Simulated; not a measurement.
# ZnCdO2: the effect of functional

ZnCdO2:

```
CELL_PARAMETERS angstrom
3.44643 0.00000 0.00000
-1.72322 2.98470 0.00000
0.00000 0.00000 5.70527
ATOMIC_POSITIONS crystal
Cd 0.66667 0.33333 0.49044
Zn 0.00000 0.00000 0.99694
O 0.00000 0.00000 0.65063
O 0.66667 0.33333 0.09799
```

The cell comes from a database or a generator and needn't be the stable form of this composition.

Alike in all runs:

```yaml
Program: an electronic-structure code
Task: band structure
Potentials_or_basis: all-electron LAPW, scalar-relativistic
Basis_error_allowed: 0.002 eV/atom
k_mesh: 9 × 9 × 5
Occupations: fermi-dirac, width 0.05 eV
Spin: no spin polarisation
```

```csv
functional,cutoff,pressure (GPa),largest force (eV/Å)
PBEsol,395 eV (chosen from the basis error),-6.4,0.12
LDA,395 eV (chosen from the basis error),-10.7,0.19
r2SCAN,396 eV (chosen from the basis error),?,?
```

Question: What does the run with functional r2SCAN give?

Answer: Pressure -5.9 GPa; largest force 0.16 eV/Å.

Wall-clock times with 4 atoms in the input: LDA band structure, 57 s; PBEsol band structure, 58 s; r2SCAN band structure, 58 s. They ran on 2 threads of Arm Neoverse V2. The times give a sense of scale, and aren't a controlled comparison. The hosts were shared, so the times are rough. The program was a development build.
